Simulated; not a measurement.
Point defect: Nb on a Mo site in Te$_{2}$Mo

Theory: DFT PBE, scalar-relativistic, plane waves, PAW. (420 eV cutoff, 2×2×2 k-mesh, Gaussian smearing of 0.01 eV, collinear spin in charge 0 alone)

Host crystal, relaxed:

```cif
data_structure
_symmetry_space_group_name_H-M 'P 1'
_symmetry_Int_Tables_number 1
_cell_length_a 3.5567
_cell_length_b 3.5567
_cell_length_c 15.3316
_cell_angle_alpha 90.000
_cell_angle_beta 90.000
_cell_angle_gamma 120.000
_cell_volume 167.96
loop_
_atom_site_label
_atom_site_type_symbol
_atom_site_fract_x
_atom_site_fract_y
_atom_site_fract_z
_atom_site_occupancy
Te1 Te 0.33333 0.66667 0.63207 1
Te2 Te 0.66667 0.33333 0.13207 1
Te3 Te 0.66667 0.33333 0.36793 1
Te4 Te 0.33333 0.66667 0.86793 1
Mo1 Mo 0.33333 0.66667 0.25000 1
Mo2 Mo 0.66667 0.33333 0.75000 1
```

Supercell of 24 atoms, rows in host cell vectors: -2 -2 0; 2 0 0; 0 0 1. Atoms relax at the host's cell from a start displaced at random by 0.05 Å near the defect, so other minima may exist. The cell is small, so energies carry finite-size errors of tenths of an eV. The host's Kohn–Sham gap is 0.97 eV.

Spin-orbit coupling is left out, which matters for the bands and energies of heavy elements. Starting moments were lost in some runs.

Defect: Nb on a Mo site, charge 0.

Command:

```bash
dft run input.yaml --threads 4 --pin off --max-ram 10240MiB --backend cpu --events-out ev --progress --plain --runs-dir out
```

The input:

```yaml
crystal:
  lattice:
    - [-3.5566632816, -6.1603215093, 0.0]
    - [7.1133265633, 1.0e-10, 0.0]
    - [0.0, 0.0, 15.3316105713]
  atoms:
    - { symbol: Te, position: [0.1666666667, 0.8333333333, 0.6320701713] }
    - { symbol: Te, position: [0.1666666667, 0.3333333333, 0.6320701713] }
    - { symbol: Te, position: [0.6666666667, 0.8333333333, 0.6320701713] }
    - { symbol: Te, position: [0.6666666667, 0.3333333333, 0.6320701713] }
    - { symbol: Te, position: [0.341970598, 0.1654091956, 0.1315321091], spin: 0.143 }
    - { symbol: Te, position: [0.3392267445, 0.6702532809, 0.1351315344], spin: 0.143 }
    - { symbol: Te, position: [0.8333333333, 0.1666666667, 0.1320701713] }
    - { symbol: Te, position: [0.8369994328, 0.6679088324, 0.1331503435], spin: 0.143 }
    - { symbol: Te, position: [0.3276181269, 0.1715189248, 0.3637159611], spin: 0.143 }
    - { symbol: Te, position: [0.3545682911, 0.6787355367, 0.3689725592], spin: 0.143 }
    - { symbol: Te, position: [0.8333333333, 0.1666666667, 0.3679298287] }
    - { symbol: Te, position: [0.8368366063, 0.6708707555, 0.3659833376], spin: 0.143 }
    - { symbol: Te, position: [0.1666666667, 0.8333333333, 0.8679298287] }
    - { symbol: Te, position: [0.1666666667, 0.3333333333, 0.8679298287] }
    - { symbol: Te, position: [0.6666666667, 0.8333333333, 0.8679298287] }
    - { symbol: Te, position: [0.6666666667, 0.3333333333, 0.8679298287] }
    - { symbol: Nb, position: [0.1527228821, 0.8194092714, 0.2492111683], spin: 0.143 }
    - { symbol: Mo, position: [0.1666666667, 0.3333333333, 0.25] }
    - { symbol: Mo, position: [0.6666666667, 0.8333333333, 0.25] }
    - { symbol: Mo, position: [0.6666666667, 0.3333333333, 0.25] }
    - { symbol: Mo, position: [0.3333333333, 0.1666666667, 0.75] }
    - { symbol: Mo, position: [0.3333333333, 0.6666666667, 0.75] }
    - { symbol: Mo, position: [0.8333333333, 0.1666666667, 0.75] }
    - { symbol: Mo, position: [0.8333333333, 0.6666666667, 0.75] }
  host:
    lattice:
      - [3.5566632817, 0.0, 0.0]
      - [-1.7783316409, 3.0801607546, 0.0]
      - [0.0, 0.0, 15.3316105713]
    atoms:
      - { symbol: Te, position: [0.3333333333, 0.6666666667, 0.6320701713] }
      - { symbol: Te, position: [0.6666666667, 0.3333333333, 0.1320701713] }
      - { symbol: Te, position: [0.6666666667, 0.3333333333, 0.3679298287] }
      - { symbol: Te, position: [0.3333333333, 0.6666666667, 0.8679298287] }
      - { symbol: Mo, position: [0.3333333333, 0.6666666667, 0.25] }
      - { symbol: Mo, position: [0.6666666667, 0.3333333333, 0.75] }
basis:
  ecutwfc: 420
  xc_grid: 2
kpoints:
  mp_grid: { grid: [2, 2, 2], shift: [0.0, 0.0, 0.0] }
hamiltonian:
  xc: pbe
scf:
  occupations: { method: gaussian, width: 0.01 }
output:
  forces: true
  stress: false
  eigenvalues: true
  populations: true
  charged_corrections:
    defect_position: [0.16666667, 0.83333333, 0.25]
    epsilon: [[19.933, 0.0, 0.0], [0.0, 19.933, 0.0], [0.0, 0.0, 6.4737]]
  write_density: true
  write_potential: true
  elf: true
  volumetric_format: npy
magnetization:
  spin_polarized: true
relax:
  adjacent_minimum: "off"
  f_tol: 0.025
  max_steps: 45
```

From the output:

```
Warning: RAYON_NUM_THREADS=4 ignored (pool sized by the plan → 4); use --threads N
Crystal: 24 atoms, lattice volume = 671.837 Å³
Basis set: ecut = 420 eV, 13065 PW (Γ), exchange–correlation on 96×96×216 points (8 copies of the dense FFT grid, shifted against one another)
Bands: 221, of which v1, the nominal top of the filled ones, is band 184 counted from 1 (183 counted from 0)
Symmetry: 1 space group operations
Space group: P1 (ITA 1), of the structure as read, at distance tolerance 8.8e-5 Å
k-points: 8
relax step   1: F+E_penalty+E_count = -150930.53178907 eV  Δ(F+E_penalty+E_count) = +0.000e0 eV  max|allowed force component| = 1.262e0 eV/Å  Δτ_max = 0.0000 Å
relax step   2: F+E_penalty+E_count = -150930.70811587 eV  Δ(F+E_penalty+E_count) = -1.763e-1 eV  max|allowed force component| = 9.610e-1 eV/Å  Δτ_max = 0.1949 Å
relax step   3: F+E_penalty+E_count = -150930.90625398 eV  Δ(F+E_penalty+E_count) = -1.981e-1 eV  max|allowed force component| = 2.956e-1 eV/Å  Δτ_max = 0.0872 Å
relax step   4: F+E_penalty+E_count = -150930.92163965 eV  Δ(F+E_penalty+E_count) = -1.539e-2 eV  max|allowed force component| = 1.340e-1 eV/Å  Δτ_max = 0.0243 Å
relax step   5: F+E_penalty+E_count = -150930.91291288 eV  Δ(F+E_penalty+E_count) = +8.727e-3 eV  max|allowed force component| = 3.139e-1 eV/Å  Δτ_max = 0.0497 Å
relax step   6: F+E_penalty+E_count = -150930.92640303 eV  Δ(F+E_penalty+E_count) = -4.763e-3 eV  max|allowed force component| = 6.021e-2 eV/Å  Δτ_max = 0.0245 Å
relax step   7: F+E_penalty+E_count = -150930.93203781 eV  Δ(F+E_penalty+E_count) = -5.635e-3 eV  max|allowed force component| = 1.974e-1 eV/Å  Δτ_max = 0.0282 Å
relax step   8: F+E_penalty+E_count = -150930.93749518 eV  Δ(F+E_penalty+E_count) = -5.457e-3 eV  max|allowed force component| = 2.287e-1 eV/Å  Δτ_max = 0.0157 Å
relax step   9: F+E_penalty+E_count = -150930.65844167 eV  Δ(F+E_penalty+E_count) = +2.791e-1 eV  max|allowed force component| = 1.168e0 eV/Å  Δτ_max = 0.1965 Å
relax step  10: F+E_penalty+E_count = -150930.95387452 eV  Δ(F+E_penalty+E_count) = -1.638e-2 eV  max|allowed force component| = 5.899e-2 eV/Å  Δτ_max = 0.0368 Å
relax step  11: F+E_penalty+E_count = -150930.95509665 eV  Δ(F+E_penalty+E_count) = -1.222e-3 eV  max|allowed force component| = 2.611e-2 eV/Å  Δτ_max = 0.0129 Å
relax step  12: F+E_penalty+E_count = -150930.95525828 eV  Δ(F+E_penalty+E_count) = -1.616e-4 eV  max|allowed force component| = 5.975e-3 eV/Å  Δτ_max = 0.0039 Å
SCF converged after 9 iterations
Free energy (F): -150930.955258 eV
E sigma→0 (E₀):  -150930.955258 eV
Fermi energy:    10.489162 eV
```

The relaxation gained 0.42 eV in 12 steps. The run took 9.9 min on 4 threads of Intel(R) Xeon(R) 6975P-C (Granite Rapids) (shared host), peak memory 3.9 GiB.